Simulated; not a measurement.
## LaSiIr: the change of pressure with volume ratio

All results are calculated. Plane-wave density functional theory, PAW datasets, Gaussian smearing 0.05 eV: equation of state, the given cell scaled in volume with shape and atoms relaxed at each volume.

The cell before it is scaled or strained (space group P2_13, No. 198):
```
CELL_PARAMETERS angstrom
6.42990 0.00000 0.00000
0.00000 6.42990 0.00000
0.00000 0.00000 6.42990
ATOMIC_POSITIONS crystal
La 0.13580 0.13580 0.13580
La 0.36420 0.86420 0.63580
La 0.63580 0.36420 0.86420
La 0.86420 0.63580 0.36420
Si 0.84050 0.84050 0.84050
Si 0.65950 0.15950 0.34050
Si 0.34050 0.65950 0.15950
Si 0.15950 0.34050 0.65950
Ir 0.42490 0.42490 0.42490
Ir 0.07510 0.57510 0.92490
Ir 0.92490 0.07510 0.57510
Ir 0.57510 0.92490 0.07510
```

Settings of every row: paw set soft_2; functional PBE; spin treatment none; moment partition spheres; spin axis none; wave cutoff 420 eV; k mesh 4x4x4; symmetry use detected.

Atom hubbard u: 0 on all atoms.

Limits: the SCF threshold is loose for a stress in some rows; no spin-orbit coupling, which can matter with elements this heavy.

| row | volume ratio | V (Å³/atom) | pressure (GPa) | energy above given cell (meV per atom) |
| --- | --- | --- | --- | --- |
| 1 | 0.945 | 20.934 | 7.192 | 26.01 |
| 2 | 0.96 | 21.267 | 4.985 | 13.44 |
| 3 | 0.98 | 21.71 | 2.377 | 3.29 |
| 4 | 1 | 22.153 | ? | ? |
| 5 | 1.02 | 22.596 | -1.991 | 2.74 |
| 6 | 1.04 | 23.039 | -3.769 | 10.77 |
| 7 | 1.07 | 23.704 | -5.986 | 31.13 |
| 8 | 1.1 | 24.368 | -7.637 | 59.45 |

Question: what pressure should row 4 give?

Worked fit of pressure. Take u = (V_r/V)^(2/3) − 1 with V_r = 22.596 Å³ an atom, which is twice the finite (Eulerian) strain; such expansions in the strain, on which the Birch-Murnaghan equation of state is built, carry the rest volume and the bulk modulus. The shown rows have u = 0.05225, 0.04124, 0.02703, 0, -0.01286, -0.03141, -0.04909. Least squares give pressure = −1.9995 + 144.742 × u + 600.27 × u² GPa; a straight line predicts inner rows, each left out in turn, worse (root mean square 0.55 against 0.027 GPa). The rows lie off it by -0.010, -0.006, 0.026, 0.008, -0.007, -0.032, 0.021 (root mean square 0.018 GPa). The pressure vanishes at u = 0.0131, or V = 22.16 Å³ an atom, and there the bulk modulus with shape and atoms relaxed is B = −V dP/dV = (2/3)(1 + u) dP/du = 108 GPa. The withheld row has u = 0.01329, so the fit gives −1.9995 + 144.742 × (0.01329) + 600.27 × (0.01329)² = 0.030 GPa.

The calculation gave 0.032 GPa. The fit lies 0.002 GPa (6.3 % of the value, 0.013 % of the column's range) below it; its largest miss of a shown row is 0.032 GPa.

The other values of row 4: energy above given cell 0 meV per atom.

Wall-clock times with 12 atoms in the input, where recorded: PBE relaxation (7 runs), 14 to 40 s each; PBE single point, 81 s. They ran on 4 threads of Arm Neoverse V1. Launch command: `dft run input.yaml --threads 4 --pin off --max-ram 8192MiB --backend cpu --events-out ev --progress --plain --runs-dir out`. Each time covers all that its run computed. The hosts were shared, and the program was a development build.
